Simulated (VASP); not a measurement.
Input of a VASP 6.6.1 run:

Contents of INCAR:

```
ALGO = Normal ; EDIFF = 1E-6
ENCUT = 500 ; GGA = PE
ISIF = 2 ; ISMEAR = 0
LASPH = T ; LCHARG = T
LELF = T ; LREAL = F
LVHAR = T ; LWAVE = F
NBANDS = 20 ; NELM = 60
PREC = Accurate ; SIGMA = 0.02
```

Contents of KPOINTS:

```
k-points
0
Gamma
  3 3 3
```

POSCAR

```
HgSe
1.0
    0.0000000000      2.9046120000      2.9046120000
    2.9046120000      0.0000000000      2.9046120000
    2.9046120000      2.9046120000      0.0000000000
Hg Se
1 1
Direct
    0.0000000000      0.0000000000      0.0000000000
    0.5000000000      0.5000000000      0.5000000000
```

Potentials or basis: VASP PAW PBE potentials, release 64 (Hg_sv_GW, Se_GW).

Launch:

```sh
$ cat potpaw_PBE.64/Hg_sv_GW/POTCAR potpaw_PBE.64/Se_GW/POTCAR > POTCAR
$ mpirun -np 1 vasp_std > vasp.out
```

Task: Estimate the band gap on the k mesh.

Result: None (metal or under the smearing width).

Task: Estimate the pressure.

Result: 1.2 GPa.

Caveat: the k mesh is coarse (spacing up to 0.62 Å⁻¹), so the values aren't converged. The run has no spin-orbit coupling, so splittings on Hg are missing.

Time and hardware: the PBE single point behind this (2 atoms in its input) took 6.9 s (wall time) on one MPI rank of Intel Xeon 6975P-C (Granite Rapids). The host was shared, so the time is rough.
